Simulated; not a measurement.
**TiCo3: the effect of fixed moment**

The system is TiCo3.

```
CELL_PARAMETERS angstrom
3.57100 0.00000 0.00000
0.00000 3.57100 0.00000
0.00000 0.00000 3.57100
ATOMIC_POSITIONS crystal
Co 0.50000 0.50000 0.00000
Co 0.50000 0.00000 0.50000
Co 0.00000 0.50000 0.50000
Ti 0.00000 0.00000 0.00000
```

Alike in all runs:

```yaml
Program: an electronic-structure code
Task: single point
Functional: PBEsol
Potentials_or_basis: built-in PAW
Cutoff: "420 eV (not typed: the program's choice for these potentials)"
k_mesh: 6 × 6 × 6
Occupations: fermi-dirac, width 0.05 eV
```

```csv
fixed moment,spin,starting moments,energy over the lowest run (meV/atom),pressure (GPa)
0,"collinear spin, program default start",-,3.9,-8.2
1.8,"collinear spin, ferromagnetic start","[0.5142857143, 0.5142857143, 0.5142857143, 0.2571428571] μB",0.0,-5.9
3.5,"collinear spin, ferromagnetic start","[1.0, 1.0, 1.0, 0.5] μB",?,?
5.2,"collinear spin, ferromagnetic start","[1.4857142857, 1.4857142857, 1.4857142857, 0.7428571429] μB",384.2,9.3
7,"collinear spin, ferromagnetic start","[2.0, 2.0, 2.0, 1.0] μB",728.9,19.5
8.8,"collinear spin, ferromagnetic start","[2.5142857143, 2.5142857143, 2.5142857143, 1.2571428571] μB",1164.1,30.2
10.5,"collinear spin, ferromagnetic start","[3.0, 3.0, 3.0, 1.5] μB",1763.0,41.7
14,"collinear spin, ferromagnetic start","[4.0, 4.0, 4.0, 2.0] μB",4198.4,73.6
```

Task: What does the run with fixed moment 3.5 give?

Result: Energy over the lowest run 91.6 meV/atom; pressure 0.1 GPa.

Worked out: A parabola through the other rows of the energy over the lowest run, of slope 78.2 meV/atom per unit of fixed moment there, gives 6.4 meV/atom, against the run's 91.6. A parabola through the other rows of the pressure, of slope 3.94 GPa per unit of fixed moment there, gives 1.4 GPa, against the run's 0.1.

Caveats: the total moment is fixed, so each spin has its own Fermi level; the PAW data sets come from PBE, with cores solved anew for the run's functional, which leaves a small shift of forces and pressure; the thresholds are loose for stress; the pressure on the cell as given is tens of GPa (some runs); the starting moments weren't kept (some runs).

Run times: 8 timed runs behind this (PBEsol single point; inputs of 4 atoms) took 1.3 to 4.2 s of wall time each (median 3 s), on 2 threads of Arm Neoverse V2. Launch command: `dft run input.yaml --threads 2 --pin off --max-ram 5632MiB --backend cpu --events-out ev --progress --plain --runs-dir out`. The hosts were shared, and the program was a development build.
